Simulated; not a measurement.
**CdO2: the effect of functional**

Crystal: CdO2.

```
Cd O
1.0
     3.52197    0.00000    0.00000
    -1.76099    3.05012    0.00000
     0.00000    0.00000    4.20266
Cd O
1 2
Cartesian
  0.0000 0.0000 0.0000
  0.0000 2.0334 1.0264
  1.7610 1.0167 3.1763
```

The cell comes from a database or a generator and needn't be the stable form of this composition.

The cell isn't the ideal one: volume scaled by 1.04.

Alike in all runs:

```yaml
Program: an electronic-structure code
Task: single point
Potentials_or_basis: all-electron LAPW, scalar-relativistic
Basis_error_allowed: 0.002 eV/atom
k_mesh: 9 × 9 × 7
Occupations: fermi-dirac, width 0.05 eV
Spin: no spin polarisation
```

```tsv
functional	cutoff	pressure (GPa)	largest force (eV/Å)
LDA	302 eV (chosen from the basis error)	?	?
PBEsol	302 eV (chosen from the basis error)	-12.6	0.49
r2SCAN	303 eV (chosen from the basis error)	-12.0	0.43
```

Q: What does the run with functional LDA give?

A: Pressure -16.7 GPa; largest force 0.66 eV/Å.

Wall-clock times with 3 atoms in the input: PBEsol single point, 10 s; LDA single point, 11 s; r2SCAN single point, 15 s. They ran on 2 threads of Intel Xeon Platinum 8488C (Sapphire Rapids). The times give a sense of scale, and aren't a controlled comparison. The hosts were shared with other jobs. The program was a development build.
